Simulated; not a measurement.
**TaS2 (R-3m): electronic heat capacity and spin susceptibility from the density of states**

Level of theory: DFT PBE+D3(BJ), scalar-relativistic, plane waves, PAW.

Cutoff 420 eV; k points 15×15×15 on the computed 3-atom cell (Γ-centred); Gaussian smearing, width 0.10 eV; no spin polarisation.

Relaxed cell: R-3m, a = 3.329 Å, b = 3.329 Å, c = 17.870 Å, α = 90.00°, β = 90.00°, γ = 120.00°, 3 atoms in the primitive cell. This form isn't the usual stable structure of the compound.

The density of states at the Fermi level is 1.391 states/eV in the cell of 3 atoms (1 formula unit; both spins, tetrahedra on a 23×23×23 mesh).

Task: What Sommerfeld coefficient and Pauli susceptibility does this give?

Result: Per formula unit N(E_F) = 1.391 states/eV. γ = (π²/3) k_B² N(E_F) N_A = 2.357 mJ/(mol K²) per state/eV, so γ = 3.3 mJ/(mol K²), a mole of formula units. χ_P = μ_B² N(E_F) N_A = 3.23×10⁻⁵ emu/mol per state/eV gives 4.5×10⁻⁵ emu/mol. This is the bare band result: a measured γ of the same phase is as a rule larger by a factor 1 + λ from phonons and spin fluctuations, the spin part of χ is larger by the Stoner factor, and a measured χ also holds orbital and core terms. N(E_F) at one energy is sensitive to the mesh where the density of states has sharp peaks.

Spin-orbit coupling is left out, which matters for the bands of heavy elements. Spin polarisation was left out, and a magnetic state may lie lower.

Cost: 1 run of about 0.89 core-minutes, on Intel Xeon 6975P-C (Granite Rapids) (shared hosts).